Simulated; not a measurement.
**K2H4Pt, one structure, two calculations**

Cell: a computed structure from the Materials Project (it need not be an observed phase), taken as it stands.

Space group P4_2/mnm (No. 136); a = 5.5779, c = 8.1116 Å.

```csv
site,Wyckoff,site symmetry,x,y,z
K,4d,-4..,0.5000,0.0000,0.2500
H5,4f,m.2m,0.2092,0.2092,0.0000
H7,4e,2.mm,0.0000,0.0000,0.2033
Pt,2a,m.mm,0.0000,0.0000,0.0000
```

One atom of each set is listed.

First run. The numbers come from a DFT calculation (PBE, plane waves and PAW, scalar-relativistic, 420 eV cutoff, Γ-centred 6×6×4 k-points, Fermi–Dirac smearing 0.05 eV).

| site | V_zz (10²¹ V/m²) | η |
| --- | --- | --- |
| K | 0.68 | 0.00 |
| H5 | 1.21 | 0.04 |
| H7 | 1.21 | 0.03 |
| Pt | 70.3 | 0.01 |

Second run. The same atoms and settings, except that spin–orbit coupling is included (fully relativistic PAW files).

Problem. Given the first result, estimate the second.

Solution. 

| site | V_zz | η | change of V_zz |
| --- | --- | --- | --- |
| K | 0.65 | 0.00 | -0.03 |
| H5 | 1.21 | 0.04 | 0.00 |
| H7 | 1.21 | 0.03 | 0.00 |
| Pt | 69.6 | 0.00 | -0.69 |

The largest change of V_zz is on Pt, from 70.3 to 69.6. In per cent, |V_zz| changes by -3 on K, 0 on H, -1 on Pt (all sites that start above 0.5).

Run times: of two timed runs behind this (inputs of 14 atoms), the shorter needed 33 s of wall time and the longer 5.1 min, on one thread of Arm Neoverse V2. Launch command: `dft run input.yaml --threads 1 --pin off --max-ram 2560MiB --backend cpu --events-out ev --progress --plain --runs-dir out`. The hosts were shared, and the program was a development build.
